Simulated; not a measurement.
**Several inputs for H4NF**

Cell: an entry of the Crystallography Open Database (COD).

Space group P6_3mc (No. 186); a = 4.4360, c = 7.1580 Å, γ = 120.00°.

| site | Wyckoff | site symmetry | x | y | z |
| --- | --- | --- | --- | --- | --- |
| H1 | 2b | 3m. | 0.3333 | 0.6667 | 0.2308 |
| H3 | 6c | .m. | 0.4583 | 0.5417 | 0.4214 |
| N | 2b | 3m. | 0.3333 | 0.6667 | 0.3735 |
| F | 2b | 3m. | 0.3333 | 0.6667 | 0.0000 |

One atom of each set is listed.

Reference run. Method: Kohn–Sham DFT, PBE, plane waves and PAW, scalar-relativistic, 420 eV cutoff, Γ-centred 5×5×3 k-points, Fermi–Dirac smearing 0.02 eV.

It gives V_zz (10²¹ V/m²) H3 2.96 (η 0.00), N -0.17 (η 0.00), among others. Each of these runs changes the input as listed (caps on SCF iterations aside):

A. scf.mixing.algorithm: not typed → anderson; scf.mixing.beta: not typed → 0.05; basis.ecutwfc: not typed → 350 eV
B. kpoints.mp_grid.grid: [5, 5, 3] → [5, 4, 4]

Question: How does each run end, and how far do the gradients move?

Answer: 

```tsv
run	H3 V_zz (η)	N V_zz (η)	largest change of a gradient tensor, all atoms	note
A	2.94 (0.00)	-0.17 (0.00)	0.02	converged; cutoff below the recommended one
B	2.96 (0.00)	-0.17 (0.00)	0.00	converged; the mesh lowers the symmetry
```

Run A moves them most, on H1 (V_zz from 2.87 to 2.85). Run B holds a mesh that breaks the symmetry, which doesn't reach the result here.

In run A the shift comes from basis.ecutwfc: the other keys steer the path to self-consistency or leave the density as it is.

On the reference run: At this cell the principal stresses reach 5 GPa in size with PBE, which can matter for small gradients. The largest force is 1.2 eV/Å, so the atoms aren't at the calculated equilibrium and relaxing them would move these values. The lattice is static: at room temperature ammonium may turn and average the couplings of its hydrogen.

Cost: 3 timed runs behind this (inputs of 12 atoms) took 5.5 to 11 s of wall time each, on one thread of Intel Xeon Platinum 8488C (Sapphire Rapids). Launch command: `dft run input.yaml --threads 1 --pin off --max-ram 2560MiB --backend cpu --events-out ev --progress --plain --runs-dir out`. The hosts were shared, so the times are rough. The program was a development build.
